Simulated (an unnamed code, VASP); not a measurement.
## MgZnO2: VASP beside the unnamed code

Contents of INCAR:

```
PREC     = Accurate       # precision mode
ENCUT    = 520            # plane-wave cutoff, eV
EDIFF    = 1E-7           # SCF threshold, eV
ISMEAR   = -1             # smearing method
SIGMA    = 0.05           # smearing width, eV
LREAL    = F              # projectors in reciprocal space
LASPH    = T              # aspherical terms in the spheres
NELM     = 60             # most SCF steps
ALGO     = Normal         # electronic algorithm
ISIF     = 2              # what is computed and relaxed
LWAVE    = F              # write WAVECAR
LCHARG   = F              # write CHGCAR
GGA      = PE             # functional
NBANDS   = 21             # bands
```

The input KPOINTS:

```
Automatic mesh
0
Gamma
  10 10 10
```

POSCAR

```
MgZnO2
1.0
    1.4907478475      0.8606836710      4.8454933812
   -1.4907478475      0.8606836710      4.8454933812
    0.0000000000     -1.7213673421      4.8454933812
Zn Mg O
1 1 2
Direct
    0.5000000000      0.5000000000      0.5000000000
    0.0000000000      0.0000000000      0.0000000000
    0.7470870000      0.7470870000      0.7470870000
    0.2529130000      0.2529130000      0.2529130000
```

input.yaml

```yaml
crystal:
  lattice:
    - [1.4907478475, 0.860683671, 4.8454933812]
    - [-1.4907478475, 0.860683671, 4.8454933812]
    - [0.0, -1.7213673421, 4.8454933812]
  atoms:
    - { symbol: Zn, position: [0.5, 0.5, 0.5] }
    - { symbol: Mg, position: [0.0, 0.0, 0.0] }
    - { symbol: O, position: [0.747087, 0.747087, 0.747087] }
    - { symbol: O, position: [0.252913, 0.252913, 0.252913] }
hamiltonian:
  xc: pbe
  pseudopotentials: { kind: paw }
kpoints:
  mp_grid: { grid: [10, 10, 10] }
scf:
  occupations: { method: fermi_dirac, width: 0.05 }
output:
  forces: true
  stress: true
  eigenvalues: true
  write_density: true
  write_potential: true
  elf: true
  volumetric_format: npy
```

Change from the starting cell: volume scaled by 0.94.

Alike in both runs: task single point; functional PBE; k mesh 10 × 10 × 10; occupations fermi-dirac, width 0.05 eV; no spin polarisation.

|  | VASP | unnamed code |
| --- | --- | --- |
| version | VASP 6.6.1 | unnamed code |
| potentials or method | VASP PAW PBE potentials, release 64 (Zn, Mg, O) | unnamed-code PAW |
| plane-wave cutoff (eV) | 520 | 420 |
| valence electrons in the cell | 26 | 34 |

|  | VASP | unnamed code | unnamed code less VASP |
| --- | --- | --- | --- |
| gap on the k mesh at the Fermi level (eV) | 2.78 | 2.80 | +0.026 |
| least direct gap on the mesh (eV) | 3.13 | 3.15 | +0.025 |
| pressure (GPa) | 10.6 | 10.3 | -0.24 |
| largest component of the traceless stress (GPa) | 0.25 | 0.25 | +0.004 |
| rms of the force components (eV/Å) | 0.020 | 0.012 | -0.0077 |

Atom by atom the forces differ by 0.032 eV/Å (rms over components). The two sets of potentials don't hold the same shells in valence.

Caveats: the pressure holds a Pulay correction of +0.8 GPa for the finite cutoff (unnamed code). A k mesh can miss the band edges.

How long it took:

- unnamed code: 2.8 s of wall time on 2 threads of an Arm Neoverse V2, started by `dft run input.yaml --threads 2 --pin off --max-ram 5120MiB --backend cpu --events-out ev --progress --plain --runs-dir out`.

Each run was timed once on a host shared with other jobs, which can slow it. A time includes anything else that the run computed. The unnamed code was a development build.
